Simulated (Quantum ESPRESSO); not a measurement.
CeO2:

```
Ce O
1.0
     0.00000    2.70365    2.70365
     2.70365    0.00000    2.70365
     2.70365    2.70365    0.00000
Ce O
1 2
Direct
  0.00000 0.00000 0.00000
  0.75000 0.75000 0.75000
  0.25000 0.25000 0.25000
```

Base run:

| Quantity | Value |
| --- | --- |
| Program | Quantum ESPRESSO 7.5 |
| Functional | PBE |
| Potentials or basis | SSSP 1.3 efficiency PBE |
| Cutoff | 748 eV |
| Density cutoff | 5987 eV |
| k mesh | 9 × 9 × 9 |
| Occupations | fermi-dirac, width 0.05 eV |
| Spin | collinear spin, ferromagnetic start |
| Starting moments | [1.0, 0.0, 0.0] μB |

Its results: band gap on the k mesh 2.02 eV, indirect (least direct gap 2.08 eV); pressure 6.5 GPa; net moment 0.00 μB per cell.

**Question.** The run is repeated on the same cell with these changes: functional from PBE to LDA. What comes out?

**Answer.** Band gap on the k mesh 2.00 eV, indirect (least direct gap 2.06 eV); pressure -4.3 GPa; net moment 0.00 μB per cell.

LDA binds more tightly than PBE, so the same cell stands under less pressure.

Caveats: the magnetic or orbital state may not be the lowest; spin-orbit coupling is left out, which moves the levels of the heavy elements; without U or exact exchange the f levels are misplaced, which can shift volumes; an odd mesh through Γ misses points on the zone boundary, where band edges often lie (some runs); the potentials were made for another functional, which shifts forces and pressure (some runs).

Not every run made on this cell is shown here.

Wall-clock times with 3 atoms in the input: LDA band structure, 2.5 min on one thread of Intel Xeon Platinum 8488C (Sapphire Rapids); PBE single point, 2.8 min on one thread of Arm Neoverse V1. This isn't a like-for-like benchmark. The hosts were shared, so the times are rough.
